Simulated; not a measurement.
Crystal: SiRu.

```xyz
2
Lattice="2.9161 0.0000 0.0000 0.0000 2.9161 0.0000 0.0000 0.0000 2.9161" Properties=species:S:1:pos:R:3 pbc="T T T"
Ru    0.0000    0.0000    0.0000
Si    1.4581    1.4581    1.4581
```

The cell comes from a database or a generator and needn't be the stable form of this composition.

Base run:

```yaml
Program: an electronic-structure code
Functional: PBE0
Potentials_or_basis: built-in PAW
Cutoff: 420 eV
Density_cutoff: 1680 eV
k_mesh: 6 × 6 × 6
Occupations: fermi-dirac, width 0.05 eV
Spin: no spin polarisation
```

Its results: band gap on the k mesh none (metal or under the smearing width).

The run is repeated on the same cell with these changes: functional from PBE0 to r2SCANh; cutoff from 420 eV to 500 eV; density cutoff from 1680 eV to 2000 eV; k mesh from 6 × 6 × 6 to 5 × 5 × 5. What comes out?

Band gap on the k mesh 0.82 eV, direct.

Several settings changed at once, so the effect can't be laid on one alone.

Caveats: some runs use coarse meshes; odd divisions of the mesh miss points on the zone boundary, where band edges often lie, so the gap on the mesh can be too wide (some runs).

A k mesh can miss the band edges.

Not every run made on this cell is shown here.

Wall-clock times with 2 atoms in the input: r2SCANh single point, 12 s; PBE0 single point, 16 s. They ran on one NVIDIA H100 GPU, with 2 threads of AMD EPYC 7R13 (Zen 3). Each time covers all that its run computed. The hosts were shared, so the times are rough. The program was a development build.
